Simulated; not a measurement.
# GeAs: equation of state, part 2 of 2

Aim: scale the cell of GeAs up and down at fixed shape and fractional positions, and get the equilibrium volume and bulk modulus with LAPW and PAW.

DFT PBE; a database cell (COD).

## (6) Volume × 1.025, LAPW

Contents of input.yaml:

```yaml
crystal:
  lattice:
    - [-1.8728519359, 1.8728519359, 2.9401002665]
    - [1.8728519359, -1.8728519359, 2.9401002665]
    - [1.8728519359, 1.8728519359, -2.9401002665]
  atoms:
    - { symbol: Ge, position: [0.0, 0.0, 0.0] }
    - { symbol: As, position: [0.414, 0.414, 0.0] }
kpoints:
  mp_grid: { grid: [13, 13, 15] }
scf:
  occupations: { method: fermi_dirac, width: 0.05 }
hamiltonian:
  xc: pbe
  pseudopotentials: { kind: all_electron, lapw: { basis_error: 0.001 } }
output:
  forces: true
  stress: true
  eigenvalues: true
```

What it wrote, shortened:

```text
Warning: crystal.symmetry: narrowed to the stabiliser of the k-point mesh — unitary ops 8 → 2; excluded 6 operations that carry a point of the 13×13×15 mesh (shift [0, 0, 0]) off the mesh (the run samples exactly the mesh kpoints.mp_grid names, as under crystal.symmetry.detect: false, and [...]
LAPW: plane waves up to 9.131 Å⁻¹, error target 1.0e-3 eV per atom; small_component_spin mean_spin; Ge in spheres of 1.223 Å, 22 of its electrons in bands, Dirac shells []; As in spheres of 1.212 Å, 23 of its electrons in bands, Dirac shells []
[...]
Pseudopotentials: kind: all_electron
Pseudopotential: Ge, LAPW, valence charge 22, Koelling and Harmon's equation, gaussian nucleus
Pseudopotential: As, LAPW, valence charge 23, Koelling and Harmon's equation, gaussian nucleus
Functional definition: PBE
[...]
Crystal: 2 atoms, lattice volume = 41.250 Å³
Basis set: ecut = 317.67308589285085 eV, 549 PW (Γ), exchange–correlation at level 2
Bands: 27, of which v1, the nominal top of the filled ones, is band 23 counted from 1 (22 counted from 0)
Symmetry: 2 space group operations
k-points: 686 of 2535 (time reversal used)
[...]
SCF iter   1: F=—  HF=-118640.129013 eV  |F-HF|=—  |Δ(HF+E_count)|=         —  Δρ=2.06e-2  dr2=1.72e-1  ethr=3.80e-4  ⟨swp⟩=2.8  Hψ=115084  notcnv=0
[...]
the basis was enlarged: its passes take 58.4 KiB over the memory plan, 1 of 1 planned eigensolver slots
[...]
SCF iter  10: F=-118640.104485 eV  HF=-118640.104485 eV  |F-HF|=2.76e-9  |Δ(HF+E_count)|=   2.18e-8  Δρ=3.96e-6  dr2=6.74e-9  ethr=2.36e-10  ⟨swp⟩=2.7  Hψ=52658  notcnv=0
[...]
SCF converged after 10 iterations
Free energy (F): -118640.104485 eV
[...]
E sigma→0 (E₀):  -118640.102282 eV
Entropy (-TS):   -0.004406 eV (-2.203 meV/atom)
Fermi energy:    11.333645 eV
[...]
--- Forces (eV/Å), atoms counted from 1 ---
  atom   1  Ge    -0.00055489    -0.00055489    -0.57309844
  atom   2  As     0.00055490     0.00055490     0.57310012
[...]
--- Stress (GPa, compression-positive) ---
       -0.743299      -0.170789      -0.003692
       -0.170789      -0.743299      -0.003692
       -0.003692      -0.003692       6.429359
  P = ⅓ Tr σ = 1.6476 GPa (16.476 kbar)
--- Band table (eV; the first three rows and the last of 686) ---
[...]
```

It took 2.3 min on 1 thread, shared host.

Read from it: pressure 1.65 GPa; no gap; largest force 0.573 eV/Å.

## (7) Volume × 1.025, PAW

input.yaml, as its differences from that of step 6:

```diff
@@ -14,3 +14,3 @@
   xc: pbe
-  pseudopotentials: { kind: all_electron, lapw: { basis_error: 0.001 } }
+  pseudopotentials: { kind: paw }
 output:
@@ -19 +19,2 @@
   eigenvalues: true
+  efg: { contact_densities: true }
```

What it wrote, shortened:

```text
Warning: crystal.symmetry: narrowed to the stabiliser of the k-point mesh — unitary ops 8 → 2; excluded 6 operations that carry a point of the 13×13×15 mesh (shift [0, 0, 0]) off the mesh (the run samples exactly the mesh kpoints.mp_grid names, as under crystal.symmetry.detect: false, and [...]
Pseudopotentials: kind: paw
Pseudopotential: Ge, paw, valence charge 14, recommended cutoff 420 eV (normal)
Pseudopotential: As, paw, valence charge 15, recommended cutoff 420 eV (normal)
Functional definition: PBE
[...]
Crystal: 2 atoms, lattice volume = 41.250 Å³
Basis set: ecut = 420 eV, 813 PW (Γ), exchange–correlation on 54×54×54 points (8 copies of the dense FFT grid, shifted against one another)
Bands: 19, of which v1, the nominal top of the filled ones, is band 15 counted from 1 (14 counted from 0)
Symmetry: 2 space group operations
k-points: 686 of 2535 (time reversal used)
[...]
E sigma→0 (E₀):  -9150.988372 eV
Entropy (-TS):   -0.004410 eV (-2.205 meV/atom)
Fermi energy:    10.222888 eV
[...]
--- Forces (eV/Å), atoms counted from 1 ---
  atom   1  Ge    -0.00056488    -0.00056488    -0.57426753
  atom   2  As     0.00056474     0.00056474     0.57426626
[...]
--- Stress (GPa, compression-positive) ---
       -0.764581      -0.170927      -0.003750
       -0.170927      -0.764581      -0.003750
       -0.003750      -0.003750       6.425237
  P = ⅓ Tr σ = 1.6320 GPa (16.320 kbar)
--- PAW observables at the nuclei: V_zz in 10²¹ V/m², potentials from the cell's mean, atoms counted from 1 ---
  atom   1  Ge V_zz =    -6.194835   η = 0.0206   by run symmetry: allowed
            electrostatic potential = -4322.896853 V   contact ρ = 210273.516317 e/Å³
  atom   2  As V_zz =    -6.416514   η = 0.0351   by run symmetry: allowed
            electrostatic potential = -4516.009541 V   contact ρ = 235510.501579 e/Å³
--- Band table (eV; the first three rows and the last of 686) ---
  k-point 0: bands = ["-25.3974", "-25.3949", "-25.3767", "-25.3745", "-25.3740", "-14.4143", "-14.4130", "-14.4044", "-14.3923", "-14.3921", "-3.5996", "7.5306", "9.3207", "9.3216", "9.3407", "14.2100", "14.5481", "14.5485", "16.3334"]
[...]
```

Wall time 20 s (1 thread, shared host).

In short: pressure 1.63 GPa; no gap; largest force 0.574 eV/Å; Vzz Ge1 -6.2, As2 -6.4 (10²¹ V/m²).

## (8) Volume × 1.05, LAPW

Contents of input.yaml:

```yaml
crystal:
  lattice:
    - [-1.8879562328, 1.8879562328, 2.9638117765]
    - [1.8879562328, -1.8879562328, 2.9638117765]
    - [1.8879562328, 1.8879562328, -2.9638117765]
  atoms:
    - { symbol: Ge, position: [0.0, 0.0, 0.0] }
    - { symbol: As, position: [0.414, 0.414, 0.0] }
kpoints:
  mp_grid: { grid: [13, 13, 15] }
scf:
  occupations: { method: fermi_dirac, width: 0.05 }
hamiltonian:
  xc: pbe
  pseudopotentials: { kind: all_electron, lapw: { basis_error: 0.001 } }
output:
  forces: true
  stress: true
  eigenvalues: true
```

What it wrote, shortened:

```text
Warning: crystal.symmetry: narrowed to the stabiliser of the k-point mesh — unitary ops 8 → 2; excluded 6 operations that carry a point of the 13×13×15 mesh (shift [0, 0, 0]) off the mesh (the run samples exactly the mesh kpoints.mp_grid names, as under crystal.symmetry.detect: false, and [...]
LAPW: plane waves up to 9.038 Å⁻¹, error target 1.0e-3 eV per atom; small_component_spin mean_spin; Ge in spheres of 1.233 Å, 22 of its electrons in bands, Dirac shells []; As in spheres of 1.221 Å, 23 of its electrons in bands, Dirac shells []
[...]
Pseudopotentials: kind: all_electron
Pseudopotential: Ge, LAPW, valence charge 22, Koelling and Harmon's equation, gaussian nucleus
Pseudopotential: As, LAPW, valence charge 23, Koelling and Harmon's equation, gaussian nucleus
Functional definition: PBE
[...]
Crystal: 2 atoms, lattice volume = 42.257 Å³
Basis set: ecut = 311.19610618235566 eV, 549 PW (Γ), exchange–correlation at level 2
Bands: 27, of which v1, the nominal top of the filled ones, is band 23 counted from 1 (22 counted from 0)
Symmetry: 2 space group operations
k-points: 686 of 2535 (time reversal used)
[...]
SCF iter   1: F=—  HF=-118640.133134 eV  |F-HF|=—  |Δ(HF+E_count)|=         —  Δρ=2.00e-2  dr2=1.69e-1  ethr=3.73e-4  ⟨swp⟩=2.8  Hψ=115247  notcnv=0
[...]
the basis was enlarged: its passes take 57.8 KiB over the memory plan, 1 of 1 planned eigensolver slots
[...]
SCF iter  10: F=-118640.109297 eV  HF=-118640.109297 eV  |F-HF|=3.64e-9  |Δ(HF+E_count)|=   2.61e-8  Δρ=4.49e-6  dr2=9.16e-9  ethr=2.56e-10  ⟨swp⟩=2.7  Hψ=52677  notcnv=0
[...]
SCF converged after 10 iterations
Free energy (F): -118640.109297 eV
[...]
E sigma→0 (E₀):  -118640.106917 eV
Entropy (-TS):   -0.004761 eV (-2.380 meV/atom)
Fermi energy:    10.927450 eV
[...]
--- Forces (eV/Å), atoms counted from 1 ---
  atom   1  Ge    -0.00026486    -0.00026486    -0.47579501
  atom   2  As     0.00026486     0.00026486     0.47579653
[...]
--- Stress (GPa, compression-positive) ---
       -2.349371      -0.168307      -0.000270
       -0.168307      -2.349371      -0.000270
       -0.000270      -0.000270       4.497470
  P = ⅓ Tr σ = -0.0671 GPa (-0.671 kbar)
--- Band table (eV; the first three rows and the last of 686) ---
[...]
```

It took 2.6 min on 1 thread, shared host.

Read from it: pressure -0.07 GPa; no gap; largest force 0.476 eV/Å.

## (9) Volume × 1.05, PAW

input.yaml, as its differences from that of step 8:

```diff
@@ -14,3 +14,3 @@
   xc: pbe
-  pseudopotentials: { kind: all_electron, lapw: { basis_error: 0.001 } }
+  pseudopotentials: { kind: paw }
 output:
@@ -19 +19,2 @@
   eigenvalues: true
+  efg: { contact_densities: true }
```

What it wrote, shortened:

```text
Warning: crystal.symmetry: narrowed to the stabiliser of the k-point mesh — unitary ops 8 → 2; excluded 6 operations that carry a point of the 13×13×15 mesh (shift [0, 0, 0]) off the mesh (the run samples exactly the mesh kpoints.mp_grid names, as under crystal.symmetry.detect: false, and [...]
Pseudopotentials: kind: paw
Pseudopotential: Ge, paw, valence charge 14, recommended cutoff 420 eV (normal)
Pseudopotential: As, paw, valence charge 15, recommended cutoff 420 eV (normal)
Functional definition: PBE
[...]
Crystal: 2 atoms, lattice volume = 42.257 Å³
Basis set: ecut = 420 eV, 813 PW (Γ), exchange–correlation on 54×54×54 points (8 copies of the dense FFT grid, shifted against one another)
Bands: 19, of which v1, the nominal top of the filled ones, is band 15 counted from 1 (14 counted from 0)
Symmetry: 2 space group operations
k-points: 686 of 2535 (time reversal used)
[...]
E sigma→0 (E₀):  -9150.992935 eV
Entropy (-TS):   -0.004766 eV (-2.383 meV/atom)
Fermi energy:    9.843297 eV
[...]
--- Forces (eV/Å), atoms counted from 1 ---
  atom   1  Ge    -0.00027401    -0.00027401    -0.47672023
  atom   2  As     0.00027392     0.00027392     0.47671794
[...]
--- Stress (GPa, compression-positive) ---
       -2.370114      -0.168272      -0.000323
       -0.168272      -2.370114      -0.000323
       -0.000323      -0.000323       4.491915
  P = ⅓ Tr σ = -0.0828 GPa (-0.828 kbar)
--- PAW observables at the nuclei: V_zz in 10²¹ V/m², potentials from the cell's mean, atoms counted from 1 ---
  atom   1  Ge V_zz =    -6.213143   η = 0.0217   by run symmetry: allowed
            electrostatic potential = -4322.506051 V   contact ρ = 210274.543995 e/Å³
  atom   2  As V_zz =    -6.616625   η = 0.0380   by run symmetry: allowed
            electrostatic potential = -4515.627848 V   contact ρ = 235511.366866 e/Å³
--- Band table (eV; the first three rows and the last of 686) ---
  k-point 0: bands = ["-25.7396", "-25.7374", "-25.7165", "-25.7156", "-25.7151", "-14.7646", "-14.7634", "-14.7523", "-14.7420", "-14.7419", "-3.7685", "6.9858", "8.9821", "8.9831", "8.9973", "13.7887", "14.1385", "14.1389", "15.9891"]
[...]
```

Wall time 20 s (1 thread, shared host).

Result: pressure -0.08 GPa; no gap; largest force 0.477 eV/Å; Vzz Ge1 -6.2, As2 -6.6 (10²¹ V/m²).

## (10) Fits

The rows at scale 1 come from earlier runs of the unscaled cell with the same settings.

| method | volume (Å³/atom) | F above the lowest (meV/atom) | pressure (GPa) | largest force (eV/Å) | Vzz Ge1 (10²¹ V/m²) | Vzz As2 (10²¹ V/m²) |
| --- | --- | --- | --- | --- | --- | --- |
| LAPW | 19.116 | 47.7 | 8.44 | 0.912 | – | – |
| LAPW | 19.619 | 25.4 | 5.86 | 0.791 | – | – |
| LAPW | 20.122 | 10.6 | 3.61 | 0.678 | – | – |
| LAPW | 20.625 | 2.4 | 1.65 | 0.573 | – | – |
| LAPW | 21.128 | 0.0 | -0.07 | 0.476 | – | – |
| PAW | 19.116 | 47.6 | 8.43 | 0.914 | -6.15 | -5.91 |
| PAW | 19.619 | 25.3 | 5.85 | 0.793 | -6.16 | -6.06 |
| PAW | 20.122 | 10.5 | 3.60 | 0.680 | -6.18 | -6.23 |
| PAW | 20.625 | 2.4 | 1.63 | 0.574 | -6.19 | -6.42 |
| PAW | 21.128 | 0.0 | -0.08 | 0.477 | -6.21 | -6.62 |

## (11) Outcome

This closing draws on all 2 parts.

| quantity | value |
| --- | --- |
| equilibrium volume (LAPW) | 21.107 Å³/atom |
| bulk modulus (LAPW) | 68 GPa |
| its pressure derivative (LAPW) | 4.7 |
| equilibrium volume (PAW) | 21.102 Å³/atom |
| bulk modulus (PAW) | 68 GPa |
| its pressure derivative (PAW) | 4.7 |

**Reading.** A third-order Birch-Murnaghan fit to the LAPW pressures puts zero pressure at 21.11 Å³/atom, +4.9 % from the given cell, with a bulk modulus of 68 GPa. Shape and positions are held, so a fully relaxed modulus can be lower. PAW's volume lies -0.02 % and its modulus +0.1 % from LAPW's. No thermal or zero-point expansion is included. The k mesh doesn't keep the crystal's whole symmetry, which leaves small spurious terms.
